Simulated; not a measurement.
Predict the output of the script below (Python API).

Script `convert_cdte.py`:
```python
# -*- coding: utf-8 -*-
'''Write the input file for CdTe without running it.'''

import dft as az

structure = (
    az.Lattice.from_parameters(4.633267, 4.633267, 7.602432, alpha=90.0, beta=90.0, gamma=120.0)
    .atom('Cd', (1 / 3, 2 / 3, 0.000365))
    .atom('Cd', (2 / 3, 1 / 3, 0.500365))
    .atom('Te', (1 / 3, 2 / 3, 0.374635))
    .atom('Te', (2 / 3, 1 / 3, 0.874635))
)

base = (
    structure.calculation()
    .kpoints(4, 4, 3, center='gamma')
    .scf(tolerance=1e-08)
    .functional('lda')
    .occupations('Fixed')
    .optics(broadening_width=0.1)
)
print(base.to_yaml())
```

```console
$ python convert_cdte.py
crystal:
  lattice:
    a: 4.633267
    b: 4.633267
    c: 7.602432
    alpha: 90.0
    beta: 90.0
    gamma: 120.0
  atoms:
    - { symbol: Cd, position: [0.3333333333333333, 0.6666666666666666, 0.000365] }
    - { symbol: Cd, position: [0.6666666666666666, 0.3333333333333333, 0.500365] }
    - { symbol: Te, position: [0.3333333333333333, 0.6666666666666666, 0.374635] }
    - { symbol: Te, position: [0.6666666666666666, 0.3333333333333333, 0.874635] }
kpoints:
  mp_grid:
    grid: [4, 4, 3]
    shift: [0.0, 0.0, 0.0]
hamiltonian:
  xc: lda
scf:
  convergence:
    dr2_threshold: 1.0e-08
  occupations:
    method: fixed
output:
  optics:
    sigma: 0.1
```

The input is only written out: it wasn't run, and its settings aren't tested. The structure comes from a database and needn't be a stable phase.

(A comment or docstring line of the script was reworded after the run, the code is as it ran.)

The run behind this (4 atoms in its input) took 0.5 s (wall time) on one thread of Arm Neoverse V1. The host was shared, and the program was a development build.
